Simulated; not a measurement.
Moment against volume in AlFe3 (Fm-3m)

The reference geometry is a structure from the Materials Project; nothing is relaxed.

Common settings: PBE, 9×9×9 k mesh, Fermi–Dirac smearing of 0.05 eV. PAW means the program on its default frozen-core files; LAPW is all-electron LAPW. Site moments are integrated in spheres about the atoms, whose radii differ between the methods.

Input of the first run:

```yaml
crystal:
  lattice:
    - [0.0, 2.8871421494, 2.8871421494]
    - [2.8871421494, 0.0, 2.8871421494]
    - [2.8871421494, 2.8871421494, 0.0]
  atoms:
    - { symbol: Al, position: [0.0, 0.0, 0.0] }
    - { symbol: Fe, position: [0.5, 0.5, 0.5], spin: 3.0 }
    - { symbol: Fe, position: [0.25, 0.25, 0.25], spin: 3.0 }
    - { symbol: Fe, position: [0.75, 0.75, 0.75], spin: 3.0 }
magnetization:
  spin_polarized: true
kpoints:
  mp_grid: { grid: [9, 9, 9] }
scf:
  occupations: { method: fermi_dirac, width: 0.05 }
  lower_state_search: "off"
hamiltonian:
  xc: pbe
  pseudopotentials: { kind: paw }
output:
  forces: true
  stress: true
  eigenvalues: true
  populations: true
  write_density: true
  write_potential: true
  elf: true
  volumetric_format: npy
```

Command: `dft run input.yaml --threads 2 --pin off --max-ram 6144MiB --backend cpu --events-out ev --progress --plain --runs-dir out`

The input for «volume scaled by 0.92» by LAPW differs from it in these lines, output keys apart:

```diff
-    - [0.0, 2.8871421494, 2.8871421494]
-    - [2.8871421494, 0.0, 2.8871421494]
-    - [2.8871421494, 2.8871421494, 0.0]
+    - [0.0, 2.8080021942, 2.8080021942]
+    - [2.8080021942, 0.0, 2.8080021942]
+    - [2.8080021942, 2.8080021942, 0.0]
-  pseudopotentials: { kind: paw }
+  pseudopotentials: { kind: all_electron, lapw: { basis_error: 0.001 } }
```

The cell shown is scaled evenly to other volumes, and every spin-polarised run starts from the same moments.

```tsv
V/V₀	Å³/atom	M PAW (μB/cell)	M LAPW (μB/cell)	largest site moment, PAW (μB)	P PAW (GPa)	P LAPW (GPa)	F − F(unpolarised), PAW (meV/atom)
0.66	7.94	2.55	–	1.66	159.1	–	-59
0.74	8.90	2.82	–	1.90	?	–	-97
0.8	9.63	2.98	–	2.03	48.5	–	-124
0.86	10.35	4.75	4.74	2.13	28.1	28.0	?
0.92	11.07	5.64	5.64	2.30	13.0	12.8	-204
0.96	11.55	5.90	5.90	2.38	4.3	4.2	-242
1	12.03	6.07	6.07	2.42	-2.8	-2.9	–
1.04	12.51	6.36	–	2.45	?	–	-317
1.1	13.24	6.84	–	2.51	-13.2	–	-375
1.25	15.04	7.53	–	2.67	-21.6	–	-519
```

Fill in "P PAW (GPa)" for the row "0.74".

84.5.

Give the missing entry: row "1.04", column "P PAW (GPa)".

-7.9.

Give the missing entry: row "0.86", column "F − F(unpolarised), PAW (meV/atom)".

-151.

The moments survive down to the smallest volume, V/V₀ = 0.66 at 159 GPa, where the largest is 1.66 μB.

How fast does the largest site moment change with volume about V₀?

d ln m/d ln V ≈ ln(2.453/2.375)/ln(1.04/0.96) = 0.40. Wider spacing narrows the bands and raises the moment.

Fit a third-order Birch–Murnaghan equation to the PAW pressures of the magnetic runs between 0.85 and 1.11 V₀. What are the zero-pressure volume and bulk modulus, and what do the unpolarised runs give?

V = 11.85 Å³/atom (0.985 V₀), B = 156 GPa, B′ = 4.3, with a worst miss of 0.65 GPa. The unpolarised pressures, 17.7, 0.3, -8.3, -20.5, -26.4 GPa at V/V₀ = 0.86, 0.92, 0.96, 1.04, 1.1, give 11.08 Å³/atom and 221 GPa, so the moments change the volume by +6.9 %. Cell shape and inner coordinates are held, so these aren't the relaxed crystal's values unless symmetry fixes them.

Under strong compression frozen cores are worth checking against an all-electron run. The runs typed with the search for lower states off end where their start leads. These are results for the start and cell typed. The real compound can order otherwise, in a larger cell, or not at all, since semilocal functionals at zero temperature often overstate magnetism.

Timing: 23 timed runs behind this (inputs of 4 atoms) took 0.8 to 39 s of wall time each (median 3.2 s), on 2 threads of Intel Xeon Platinum 8488C (Sapphire Rapids). The hosts were shared with other jobs. The program was a development build.
